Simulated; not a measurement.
**Al$_{2}$O$_{3}$ (R-3), zone-centre modes**

Computed with DFT LDA, scalar-relativistic, plane waves, PAW. Settings: plane waves to 420 eV, k-mesh 6×6×6 (Γ-centred), Gaussian smearing 0.05 eV. No spin polarisation.

The undisturbed cell (relaxed at this level; this form isn't the usual structure):

```xyz
10
Lattice="2.3857 1.3774 4.4309 -2.3857 1.3774 4.4309 0.0000 -2.7547 4.4309" Properties=species:S:1:pos:R:3 pbc="T T T"
Al    0.0000    0.0000    0.0000
Al    0.0000    0.0000    6.6464
Al    0.0000    0.0000    9.2207
Al    0.0000    0.0000    4.0720
O     0.6843   -1.2913    5.4281
O     1.4604   -0.0530    7.8646
O    -0.7761   -1.2383    7.8646
O     0.7761    1.2383    5.4281
O    -1.4604    0.0530    5.4281
O    -0.6843    1.2913    7.8646
```

Harmonic modes by finite displacements of 0.02 Å, without the LO–TO term.

(1) At this geometry, is the structure stable against these modes?

(2) List the wavenumbers in cm⁻¹.

Answers

(1) Yes: no mode is imaginary beyond 10 cm⁻¹, and only the three translations lie near zero.

(2) 0, 0, 0, 284, 328, 332, 332, 381, 381, 384, 384, 450, 471, 471, 524, 524, 526, 526, 533, 541, 579, 579, 600, 638, 696, 696, 709, 709, 722, 744.

Cost: a run of the LDA phonon calculation behind this took 1.8 min on 2 threads of virtual AMD Turin (Zen 5), with a peak memory of 0.59 GiB. Launch command: `dft run input.yaml --threads 2 --pin off --max-ram 5120MiB --backend cpu --events-out ev --progress --plain --runs-dir out`. The host was shared, so the time is rough. The program was a development build.
